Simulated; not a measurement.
Zr-91 nuclear quadrupole resonance in ZrO₂

Cell: a structure deposited in the COD, its atoms then relaxed with PBE in this cell.

Space group P2_1/c (No. 14); a = 5.1450, b = 5.2075, c = 5.3107 Å, β = 99.23°.

| site | Wyckoff | site symmetry | x | y | z |
| --- | --- | --- | --- | --- | --- |
| Zr | 4e | 1 | 0.2767 | 0.0421 | 0.2096 |
| O5 | 4e | 1 | 0.0712 | 0.3377 | 0.3399 |
| O9 | 4e | 1 | 0.4479 | 0.7578 | 0.4795 |

One atom of each set is listed.

The numbers come from a DFT calculation (PBE, plane waves and PAW (field gradients read without the response of the frozen cores, which leaves them typically 4 to 6 % off), scalar-relativistic, 420 eV cutoff, Γ-centred 4×4×4 k-points, Fermi–Dirac smearing 0.02 eV).

Zr-91: I = 5/2, Q = -176.0 mb (year-2017 value). Static lattice, zero field.

Question: Predict the zero-field Zr-91 lines of each site.

Answer: For I = 5/2 and η = 0 the lines are 3|C_Q|/20 and twice that; η pulls their ratio below 2.

```
site  atoms  V_zz (10²¹ V/m²)  C_Q (MHz)     η  line frequencies (MHz)
  Zr      4              5.52      -23.5  0.12              3.58, 7.03
```

At this cell the principal stresses reach 6 GPa in size with PBE, which can matter for small gradients. Without spin–orbit coupling (the program notes it for Zr) the gradients can shift by some per cent, and by up to a factor of two, as the program warns.

Timing: the run behind this (12 atoms in its input) took 46 s (wall time) on one thread of Intel Xeon Platinum 8488C (Sapphire Rapids), with a peak memory of 0.59 GiB. Command: `dft run input.yaml --threads 1 --pin off --max-ram 3072MiB --backend cpu --events-out ev --progress --plain --runs-dir out`. The host was shared with other jobs. The program was a development build.
